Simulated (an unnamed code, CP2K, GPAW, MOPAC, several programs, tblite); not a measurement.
What each method gives for K2PtBr4 (P4/mmm)

K2PtBr4 (P4/mmm) from a database structure, relaxed with r2SCAN in the unnamed code, was computed with several methods. It is tetragonal, P4/mmm (No. 123); conventional cell a = 7.404 Å, c = 4.344 Å, 34.02 Å³ an atom. K has 8 Br at 3.41 Å; Pt has 4 Br at 2.45 Å; Br has 1 Pt at 2.45 Å and 4 K at 3.41 Å. No spin polarisation and no zero-point or thermal motion.

```
CELL_PARAMETERS angstrom
7.40394 0.00000 0.00000
0.00000 7.40394 0.00000
0.00000 0.00000 4.34373
ATOMIC_POSITIONS crystal
K 0.00000 0.50000 0.50000
K 0.50000 0.00000 0.50000
Pt 0.00000 0.00000 0.00000
Br 0.76571 0.76571 0.00000
Br 0.23429 0.23429 0.00000
Br 0.76571 0.23429 0.00000
Br 0.23429 0.76571 0.00000
```

Gaps and times are for a single point on this cell; volume and bulk modulus come from each method's own relaxation or energy curve at fixed shape, which is too stiff where a cell has free coordinates or axes. Times are rough, from shared hosts (Arm Neoverse V2), and each method has its own mesh and cell size. A double dagger marks a value from a curve with shape and coordinates held. The energy curve of PM7 (MOPAC) is jagged, so its SCF state, and with it the gap, is in doubt. PM6 (MOPAC), PM7 (MOPAC), GFN1-xTB (tblite), GFN2-xTB (tblite) treat a cluster of cells at its zone centre, which samples few k points: where these miss a band edge, the gap comes out too large for that reason alone. Gaps from k meshes are read at a limited set of points (mesh, symmetry points, PBE's band edges), so each method's own least gap may be somewhat smaller. xTB and the PM methods were fitted mostly to molecules, and can miss a solid's gap by electronvolts. Minimal bases can be far off for gaps. GLLB-SC's gap includes the derivative discontinuity. d marks a direct gap, i an indirect one (no mark: not told apart), a dash a value that wasn't computed or didn't pass its checks.

```
                          method              kind  gap (eV)  own volume (Å³/atom)  bulk modulus (GPa)  atoms computed  processor time
light PBE (260 eV, its own mesh)  light plane-wave    1.43 i                     –                   –               7           2.4 s
               GFN1-xTB (tblite)     tight binding      1.61                34.32‡                 29‡              56
               GFN2-xTB (tblite)     tight binding      1.51                31.40‡                 31‡              56
                     PM7 (MOPAC)    semi-empirical      2.73                     –                   –              56
                     PM6 (MOPAC)    semi-empirical      6.62                     –                   –              56
                  PBE/SZV (CP2K)       small basis    1.76 i                     –                   –               7
                             PBE         semilocal    1.43 i                 36.02                 27‡               7            13 s
                 PBE/DZVP (CP2K)       small basis    1.37 i                35.66‡                 27‡               7
                          r2SCAN         semilocal    1.75 i                 34.02                 31‡               7            29 s
                  GLLB-SC (GPAW)   model potential      2.88                     –                   –               7
```

Against r2SCAN (1.75 eV) the nearest gap at the points sampled is that of PBE/SZV (CP2K) (+0.01 eV) and the farthest that of PM6 (MOPAC) (+4.87 eV). r2SCAN is only a yardstick of convenience: semilocal gaps usually lie below measured ones, which GLLB-SC and hybrids aim to mend.

Volumes against r2SCAN's: PBE +5.9 %.

No spin-orbit coupling is included; it can move band edges with weight on the heavy atoms by tenths of an eV.
